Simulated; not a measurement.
**Si: checking an input**

We look at Si: an experimental structure (space group Fd-3m), with 2 atoms per cell. Source: COD entry 9013107; the sample's temperature and pressure aren't taken into account, and it need not be the stable phase.

Theory: DFT, PBE, PAW, plane waves, scalar-relativistic.

```yaml
crystal:
  lattice:
    - [0.0, 2.724, 2.724]
    - [2.724, 0.0, 2.724]
    - [2.724, 2.724, 0.0]
  atoms:
    - { symbol: Si, position: [0.5, 0.5, 0.5] }
    - { symbol: Si, position: [0.75, 0.75, 0.75] }
hamiltonian:
  xc: pbe
  pseudopotentials: { kind: paw }
basis:
  ecutwfc: 420
kpoints:
  mp_grid: { grid: [8, 8, 8] }
scf:
  occupations: { method: fermi_dirac, width: 0.05 }
  lower_state_search: "off"
  algorithm: density_mixing
  max_iter: 80
  mixing: { algorithm: broyden, ndim: 8, beta: 1.5 }
output:
  forces: true
  stress: true
```

Gaps of semilocal functionals run low against measured ones.

The run was started with:
```sh
dft run input.yaml --threads 2 --pin off --max-ram 5120MiB --backend cpu --events-out ev --progress --plain --runs-dir out
```

Machine: 2 threads of Arm Neoverse V2 (shared host).

Does the program run this input?

No, it refuses it: invalid value for `scf.mixing.beta`: must be finite and in (0, 1]; got 1.5

What has to change?

The setting at fault is “Broyden, β 1.5, history 8”: with the default settings (MSR1 mixing, preconditioner none) the same cell converges in 6 iterations, with a gap of 0.63 eV on the k-mesh. Changes that cure it: β lowered to 0.375 (4 iterations).
